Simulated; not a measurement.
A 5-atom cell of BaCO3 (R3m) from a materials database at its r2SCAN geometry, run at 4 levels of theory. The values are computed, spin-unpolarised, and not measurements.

The LDA input:
```yaml
crystal:
  lattice:
    - [2.6774324937, 1.545816371, 3.0170785149]
    - [-2.6774324937, 1.545816371, 3.0170785149]
    - [0.0, -3.091632742, 3.0170785149]
  atoms:
    - { symbol: Ba, position: [0.0260357308, 0.0260357308, 0.0260357308] }
    - { symbol: C, position: [0.467578244, 0.467578244, 0.467578244] }
    - { symbol: O, position: [0.1869501675, 0.6037184188, 0.6037184188] }
    - { symbol: O, position: [0.6037184188, 0.1869501675, 0.6037184188] }
    - { symbol: O, position: [0.6037184188, 0.6037184188, 0.1869501675] }
kpoints:
  mp_grid: { grid: [6, 6, 6] }
  band_path:
    path:
      - [0.0, 0.0, 0.0]
      - [0.5, 0.5, 0.5]
      - [0.658327985, 0.341672015, 0.5]
      - [0.5, -0.341672015, 0.341672015]
      - [0.5, 0.0, 0.0]
      - [0.4208360075, -0.4208360075, 0.0]
      - [0.5791639925, 0.0, 0.4208360075]
      - [0.5, 0.0, 0.5]
      - [-0.109375, -0.109375, -0.109375]
      - [0.1, 0.1, 0.1]
    npoints: 1
hamiltonian:
  xc: lda
scf:
  occupations: { method: fixed }
  n_extra_bands: 5
output:
  forces: true
  stress: true
  eigenvalues: true
```

Main results, then, where recorded, the levels near the gap in eV from the Fermi energy (columns number the bands from 0), one row a point of the path (Γ, T, H₂, H₀, L, S₀, S₂, F, Γ–T (0.22), Γ–T (0.20)):
```
Crystal: 5 atoms, lattice volume = 74.923 Å³
Symmetry: 6 space group operations
Space group: R3m (ITA 160)
```
```
Basis set: ecut = 420 eV, 1475 PW (Γ)
k-points: 32 of 216 (time reversal used)
SCF 1 converged in 7 iterations: F = -7692.333611 eV  dr2 = 6.76e-9
Free energy (F): -7692.333611 eV
Fermi energy:    5.410561 eV
--- Forces (eV/Å), atoms counted from 1 ---
  atom   1  Ba      0.00000      0.00000    -0.16523
  atom   2  C       0.00000      0.00000      0.00582
  atom   3  O       0.08008      0.04624      0.05313
  atom   4  O     -0.08008      0.04624      0.05313
  atom   5  O       0.00000    -0.09247      0.05313
--- Stress (GPa, compression-positive) ---
       -4.782690       0.000000       0.000000
        0.000000      -4.782690       0.000000
        0.000000       0.000000      -3.252953
  P = ⅓ Tr σ = -4.2728 GPa (-42.728 kbar)
```
```tsv
band_13	band_14	band_15	band_16	band_17	band_18
-1.499	-1.499	-0.200	4.436	4.914	5.712
-1.276	-1.276	0.000	5.543	5.884	7.279
-1.410	-1.312	-0.235	5.504	5.655	7.176
-1.410	-1.312	-0.235	5.504	5.655	7.176
-1.486	-1.397	-0.763	5.242	5.626	6.603
-1.566	-1.352	-0.457	5.239	5.516	7.021
-1.566	-1.352	-0.457	5.239	5.516	7.021
-1.651	-1.286	-0.375	5.150	5.538	7.071
-1.403	-1.403	-0.177	4.361	5.450	5.920
-1.416	-1.416	-0.181	4.360	5.377	5.887
```

The LDA gap is indirect, 4.36 eV (T to Γ–T (0.20 of the way from Γ)), below the direct gap of 4.54 eV at Γ–T (0.22 of the way from Γ).

Question: Another run on the same cell gave
```
Basis set: ecut = 500 eV, 1901 PW (Γ)
k-points: 13 of 64 (time reversal used)
SCF 1 stopped early in 3 iterations: F = -7926.226753 eV  dr2 = 1.10e-3
SCF 2 stopped early in 5 iterations: F = -7925.778405 eV  dr2 = 1.83e-7
hybrid outer 1: dexx = +6.236e-4 eV, tail = 8.38e-7 eV
SCF 3 converged in 3 iterations: F = -7925.778403 eV  dr2 = 2.16e-9
hybrid outer 2: dexx = +4.625e-9 eV, tail = 5.22e-9 eV, Δε = 3.72e-4 eV, ΔF = 1.07e-3 eV/Å
Free energy (F): -7925.778403 eV
Fermi energy:    4.731385 eV
--- Forces (eV/Å), atoms counted from 1 ---
  atom   1  Ba      0.00000      0.00000    -0.00953
  atom   2  C       0.00000      0.00000    -0.00570
  atom   3  O       0.27095      0.15643      0.00510
  atom   4  O     -0.27095      0.15643      0.00510
  atom   5  O       0.00000    -0.31287      0.00510
--- Stress (GPa, compression-positive) ---
       -1.489047       0.000000       0.000000
        0.000000      -1.489047       0.000000
        0.000000       0.000000      -0.109858
  P = ⅓ Tr σ = -1.0293 GPa (-10.293 kbar)
```
```tsv
band_13	band_14	band_15	band_16	band_17	band_18
-1.459	-1.459	-0.196	6.189	6.658	7.396
-1.173	-1.173	0.000	7.326	7.700	9.028
-1.313	-1.212	-0.226	7.173	7.536	8.972
-1.313	-1.212	-0.226	7.173	7.536	8.972
-1.384	-1.332	-0.728	6.904	7.487	8.288
-1.488	-1.256	-0.441	6.930	7.310	8.833
-1.488	-1.256	-0.441	6.930	7.310	8.833
-1.557	-1.201	-0.364	6.863	7.312	8.909
-1.353	-1.353	-0.174	6.125	7.215	7.614
-1.367	-1.367	-0.178	6.123	7.138	7.579
```
Which level of theory and mesh gave it?

Answer: It is r2SCANh, judged by the exchange loop and the size of the gap (a near hybrid could fit too), on 4×4×4; the blocks that differ from the first input, but for the band path:
```yaml
kpoints:
  mp_grid: { grid: [4, 4, 4] }
hamiltonian:
  xc: r2scanh
```
With r2SCANh the valence top lies at T and the conduction bottom at Γ–T (0.20 of the way from Γ), 6.12 eV higher; the smallest vertical gap, at Γ–T (0.22 of the way from Γ), is 6.30 eV. The mean pressure at these positions is -1.0 GPa, compression counted positive. (The program warns that its thresholds are loose for a hybrid's stress.)

Question: In the first input these blocks are replaced (the band path and keys that only write files left aside):
```yaml
crystal:
  host: atoms
kpoints:
  mp_grid: { grid: [4, 4, 4] }
hamiltonian:
  xc:
    exchange: pbe
    correlation: pbe
    exx: { coeff: inverse_dielectric }
```
What comes out?

Answer:
```
ε∞ on k-mesh 4×4×4 of a primitive cell: xx 3.1404, yy 3.1404, zz 2.4476; 3/Tr ε∞, of that cell with its empty space = 0.3437063778643632
Basis set: ecut = 420 eV, 1475 PW (Γ)
k-points: 13 of 64 (time reversal used)
SCF 1 stopped early in 2 iterations: F = -7906.700270 eV  dr2 = 3.29e-4
SCF 2 stopped early in 7 iterations: F = -7911.702098 eV  dr2 = 4.92e-6
hybrid outer 1: dexx = +4.639e-2 eV, tail = 1.25e-4 eV
SCF 3 converged in 6 iterations: F = -7911.702284 eV  dr2 = 8.18e-10
hybrid outer 2: dexx = +2.285e-6 eV, tail = 7.62e-8 eV, Δε = 4.02e-3 eV, ΔF = 2.53e-2 eV/Å
SCF 4 converged in 2 iterations: F = -7911.702284 eV  dr2 = 9.12e-10
hybrid outer 3: dexx = +3.407e-9 eV, tail = 2.05e-9 eV, Δε = 7.65e-5 eV, ΔF = 7.40e-4 eV/Å
Free energy (F): -7911.702284 eV
Fermi energy:    3.422243 eV
--- Forces (eV/Å), atoms counted from 1 ---
  atom   1  Ba      0.00000      0.00000    -0.05637
  atom   2  C       0.00000      0.00000      0.01173
  atom   3  O       0.72056      0.41602      0.01488
  atom   4  O     -0.72056      0.41602      0.01488
  atom   5  O       0.00000    -0.83203      0.01488
--- Stress (GPa, compression-positive) ---
       -3.555842       0.000000       0.000000
        0.000000      -3.555842       0.000000
        0.000000       0.000000       0.510219
  P = ⅓ Tr σ = -2.2005 GPa (-22.005 kbar)
```
```tsv
band_13	band_14	band_15	band_16	band_17	band_18
-1.456	-1.456	-0.204	8.186	8.773	9.408
-1.051	-1.051	0.000	9.423	9.885	11.054
-1.205	-1.096	-0.233	9.245	9.697	11.026
-1.205	-1.096	-0.233	9.245	9.697	11.026
-1.269	-1.261	-0.748	8.963	9.655	10.336
-1.410	-1.147	-0.454	8.979	9.423	10.968
-1.410	-1.147	-0.454	8.979	9.423	10.968
-1.465	-1.100	-0.376	8.914	9.407	11.066
-1.320	-1.320	-0.181	8.151	9.317	9.633
-1.337	-1.337	-0.185	8.147	9.240	9.597
```
With DDH-PBE0 the valence top lies at T and the conduction bottom at Γ–T (0.20 of the way from Γ), 8.15 eV higher; the smallest vertical gap, at Γ–T (0.20 of the way from Γ), is 8.33 eV. The mean pressure at these positions is -2.2 GPa, compression counted positive. The stress of a hybrid is loosely converged here.

Question: Another run on the same cell gave
```
Basis set: ecut = 420 eV, 1475 PW (Γ)
k-points: 13 of 64 (time reversal used)
SCF 1 stopped early in 2 iterations: F = -7906.699522 eV  dr2 = 3.31e-4
SCF 2 stopped early in 6 iterations: F = -7910.291353 eV  dr2 = 7.28e-6
hybrid outer 1: dexx = +1.844e-2 eV, tail = 4.77e-5 eV
SCF 3 converged in 5 iterations: F = -7910.291435 eV  dr2 = 6.15e-10
hybrid outer 2: dexx = +1.154e-6 eV, tail = 1.33e-8 eV, Δε = 2.07e-3 eV, ΔF = 8.97e-3 eV/Å
Free energy (F): -7910.291436 eV
Fermi energy:    4.080660 eV
--- Forces (eV/Å), atoms counted from 1 ---
  atom   1  Ba      0.00000      0.00000    -0.05117
  atom   2  C       0.00000      0.00000      0.01935
  atom   3  O       0.41722      0.24088      0.01057
  atom   4  O     -0.41722      0.24088      0.01057
  atom   5  O       0.00000    -0.48177      0.01057
--- Stress (GPa, compression-positive) ---
       -1.687027       0.000000       0.000000
        0.000000      -1.687027       0.000000
        0.000000       0.000000       0.798237
  P = ⅓ Tr σ = -0.8586 GPa (-8.586 kbar)
```
```tsv
band_13	band_14	band_15	band_16	band_17	band_18
-1.464	-1.464	-0.201	7.235	7.755	8.427
-1.108	-1.108	0.000	8.417	8.801	10.044
-1.256	-1.150	-0.233	8.275	8.609	10.003
-1.256	-1.150	-0.233	8.275	8.609	10.003
-1.322	-1.296	-0.746	7.997	8.577	9.342
-1.449	-1.199	-0.453	8.011	8.375	9.911
-1.449	-1.199	-0.453	8.011	8.375	9.911
-1.510	-1.148	-0.375	7.934	8.374	9.999
-1.341	-1.341	-0.178	7.179	8.309	8.647
-1.356	-1.356	-0.182	7.176	8.232	8.612
```
Which level of theory and mesh gave it?

Answer: It is PBE0, judged by the exchange loop and the size of the gap (a near hybrid could fit too), on 4×4×4; the blocks that differ from the first input, but for the band path:
```yaml
kpoints:
  mp_grid: { grid: [4, 4, 4] }
hamiltonian:
  xc: pbe0
```
PBE0 gives an indirect gap of 7.18 eV, from T to Γ–T (0.20 of the way from Γ); the least direct gap is 7.36 eV at Γ–T (0.22 of the way from Γ). The mean pressure at these positions is -0.9 GPa, compression counted positive. (The program warns that its thresholds are loose for a hybrid's stress.)

The hybrids run on coarser meshes, which limits their stresses and small splittings of levels.

Totals of different functionals can't be compared.

Spin-orbit coupling is left out.

The meshes of the hybrids are coarse, so their gaps aren't converged to the digits shown.

Timing: 8 timed runs behind this (inputs of 5 atoms) took 2.2 to 58 s of wall time each (median 25 s), on 4 threads of Arm Neoverse V1. Of these: LDA single point, 2.2 s; PBE band structure, 3.3 s; PBE relaxation, 23 s; r2SCAN relaxation, 26 s; PBE0 single point, 43 s; r2SCANh single point, 57 s. Launch command: `dft run input.yaml --threads 4 --pin off --max-ram 5529MiB --backend cpu --events-out ev --progress --plain --runs-dir out`. Each time covers all that its run computed. The machines were shared, and the program was a development build.
